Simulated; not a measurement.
KMgH3 (started from an entry of an open crystallographic database) with hydrogen sites as listed, relaxed with r2SCAN: space group Pm-3m (No. 221), cubic; a = 3.992 Å in the conventional setting, 12.72 Å³ an atom. K has 12 H at 2.82 Å; Mg has 6 H at 2.00 Å; H has 2 Mg at 2.00 Å and 4 K at 2.82 Å. The primitive cell holds 5 atoms in 63.62 Å³. No spin polarisation and no zero-point or thermal motion.

Computed values: PBE gives a gap of 2.54 eV and PBE0 (25 % exact exchange) 4.28 eV; one over PBE's mean ε∞ is 0.281. HSE06 (4×4×4) gives a least gap of 3.56 eV and a least direct gap of 5.86 eV. r2SCAN's ε∞ is 3.29. PBEsol's static dielectric constant, on its own cell and averaged over directions, is 9.2.

**What is the density?** The cell holds 1 K, 1 Mg, 3 H: M = 1×39.098 + 1×24.305 + 3×1.008 = 66.43 u in V = 63.62 Å³. ρ = 1.66054 × M/V = 1.66054 × 66.43/63.62 = 1.734 g/cm³, for the static r2SCAN lattice.

**Taking the gap as linear in the share of unscreened exchange, estimate the gap of the hybrid whose share is 1/ε∞.** The slope is (4.28 − 2.54)/0.25 = 6.96 eV per unit share, so E_g ≈ 2.54 + 6.96 × 0.281 = 4.50 eV. The run with that share gives 4.51 eV (4×4×4 mesh), +0.01 eV from the straight line.

**At what wavelength does absorption set in by HSE06, excitons left aside?** λ = 1239.84 eV nm/E: 348 nm for the least gap, where it needs phonons and is weak, and 212 nm for direct transitions. That lies in the ultraviolet, so by this gap the crystal is transparent to visible light.

**What refractive index and reflectivity at normal incidence follow, below the gap and above the phonons?** n = √3.29 = 1.814; R = ((n − 1)/(n + 1))² = (0.814/2.814)² = 8.4 % a face.

**As a gate dielectric 2.5 nm thick, what equivalent oxide thickness and capacitance would it have, with 3.9 for amorphous SiO₂?** EOT = t × 3.9/κ = 2.5 × 3.9/9.2 = 1.06 nm; C/A = ε₀κ/t = 8.854 × 9.2/2.5 = 32.6 fF/µm². This takes the ideal crystal's mean κ, without interface layers.

The meshes of the hybrids are coarse, so their gaps aren't converged to the digits shown.

For a response run the program warns that the ground state's bands aren't all converged, so ε∞ carries an extra error.

Run times: 11 timed runs behind this needed 0.75 to 15 s of wall time each (median 6.8 s), on 2 threads of AMD EPYC 7R13 (Zen 3), plus one NVIDIA H100 GPU for 6 of the runs. For example: PBE band structure (5 atoms), 1.2 s on 2 threads; PBE relaxation (5 atoms), 1.2 s on 2 threads; PBEsol relaxation (5 atoms), 1.7 s on 2 threads; PBE0 single point (5 atoms), 7.4 s on one NVIDIA H100 GPU, with 2 threads; HSE06 single point (5 atoms), 8.6 s on one NVIDIA H100 GPU, with 2 threads; PBEsol phonon run, 14 s on one NVIDIA H100 GPU, with 2 threads. The times give a sense of scale, and aren't a controlled comparison. The hosts were shared, and the program was a development build.
